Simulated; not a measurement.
SnP:

```
CELL_PARAMETERS angstrom
-1.92034 1.92034 3.03504
1.92034 -1.92034 3.03504
1.92034 1.92034 -3.03504
ATOMIC_POSITIONS crystal
Sn 0.00061 0.00061 0.00000
P 0.57139 0.57139 0.00000
```

The cell comes from a database or a generator and needn't be the stable form of this composition.

Base run:

* Program: an electronic-structure code
* Functional: LDA
* Potentials or basis: all-electron LAPW, scalar-relativistic
* Cutoff: 227 eV (chosen from the basis error)
* Basis error allowed: 0.001 eV/atom
* k mesh: 10 × 10 × 10
* Occupations: gaussian, width 0.02 eV
* Spin: no spin polarisation

Its results: band gap on the k mesh none (metal or under the smearing width); pressure -3.2 GPa; largest force 0.053 eV/Å.

**Question.** The run is repeated on the same cell with these changes: functional from LDA to PBE; occupations from gaussian, width 0.02 eV to gaussian, width 0.05 eV. What comes out?

**Answer.** Band gap on the k mesh none (metal or under the smearing width); pressure 1.4 GPa; largest force 0.130 eV/Å.

Wall time of the runs with 2 atoms in the input: LDA single point, 41 s; PBE single point, 47 s. They ran on one thread of Intel Xeon at 2.7 GHz. This isn't a like-for-like benchmark. The hosts were shared with other jobs. The program was a development build.
